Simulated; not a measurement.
Runs of the program on MnSe. Symmetry: Fm-3m, No. 225, cubic system. Conventional cell: a = 5.469 Å, b = 5.469 Å, c = 5.469 Å, α = 90.00°, β = 90.00°, γ = 90.00°. Se (site symmetry m-3m) is surrounded by 6 Mn at 2.73 Å. Mn (site symmetry m-3m) has 6 Se at 2.73 Å as nearest neighbours. The cell is a database's computed one.

```tsv
task	level	cell	cutoff (eV)	smearing	gap on the mesh (eV)	pressure (GPa)	moment (μB)	relaxed volume (Å³/atom)
single point	PBE	as given	232	gaussian 0.05 eV	none	-2.6	4.70	-
single point	PBE	as given	232	gaussian 0.023 eV	none	-2.6	4.70	-
single point	PBE	as given	232	gaussian 0.021 eV	none	-2.6	4.70	-
single point	PBE	as given	232	gaussian 0.012 eV	none	-2.5	4.71	-
relaxation of cell and atoms	BLYP+D3(BJ)	relaxed	-	fermi-dirac 0.05 eV	-	0.0	(a)	18.01
relaxation of cell and atoms	PBEsol	relaxed	-	fermi-dirac 0.05 eV	-	0.0	4.53	(b)
```

Alike in all rows: potentials or basis all-electron LAPW, scalar-relativistic; spin collinear, ferromagnetic start; k mesh 8 × 8 × 8; basis error allowed 0.001 eV/atom.

Estimate the missing entries.

(a) 4.31; (b) 18.35.

Caveats: a cell with one magnetic atom can't hold antiferromagnetic order, which such compounds often take; semilocal functionals often make such compounds metallic where correlation or magnetic order opens a gap, which also shifts bond lengths (some runs).

A k mesh can miss the band edges, and the runs leave out spin-orbit coupling on Se.

A gap of «none» marks a metal or a gap under the smearing width.

Wall times with 2 atoms in the input: PBE single point (4 runs), 8.5 to 9.5 s each; PBEsol cell relaxation, 36 s; BLYP+D3(BJ) cell relaxation, 45 s. They ran on 2 threads of Arm Neoverse V2. Launch command: `dft run input.yaml --threads 2 --pin off --max-ram 6144MiB --backend cpu --events-out ev --progress --plain --runs-dir out`. This isn't a like-for-like benchmark. The hosts were shared with other jobs. The program was a development build.
